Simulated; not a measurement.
## GeAs

```
CELL_PARAMETERS angstrom
-1.85750 1.85750 2.91600
1.85750 -1.85750 2.91600
1.85750 1.85750 -2.91600
ATOMIC_POSITIONS crystal
Ge 0.00000 0.00000 0.00000
As 0.41400 0.41400 0.00000
```

Atom numbers follow the list: Ge1, As2.

The cell comes from COD entry 1528444, which wasn't checked; take it as a given geometry.

Methods: DFT, PBE, all-electron LAPW, scalar-relativistic; DFT, PBE, PAW with the program's default frozen-core files, scalar-relativistic.

For LAPW: a Γ-centred 14×14×14 k mesh, Fermi–Dirac smearing of 0.05 eV, basis error target 0.5 meV/atom, no spin polarisation. PAW takes a cutoff of 420 eV at this cell. The runs share mesh, smearing and spin set-up. Values come from LAPW unless marked.

| Item | Value |
| --- | --- |
| Pressure at this cell | 36.1 kbar |
| Band gap | none: with an odd electron count and no spin polarisation the bands can't all be full, a metal in this set-up (spin order or a larger cell could open a gap) |
| Stress xx, yy, zz (compression positive) | 1.17, 1.17, 8.48 GPa |
| Largest force | 0.696 eV/Å on Ge1 |
| Density of states at the Fermi level (0.2 eV bin) | 0.53 states/eV per cell |
| Löwdin charges (with 0.06 e of the cell spilling out of the atomic basis, so their sizes and signs hang on that basis) | Ge1 0.04, As2 0.02 e |
| Bader charges (from the PAW run) | Ge1 +0.38, As2 -0.38 e |
| Volume per atom | 20.12 Å³ |

Of two timed runs behind this (inputs of 2 atoms), the shorter took 52 s of wall time and the longer 2.6 min, on one thread of Arm Neoverse V1. Launch command: `dft run input.yaml --threads 1 --pin off --max-ram 2048MiB --backend cpu --events-out ev --progress --plain --runs-dir out`. The hosts were shared, so the times are rough. The program was a development build.
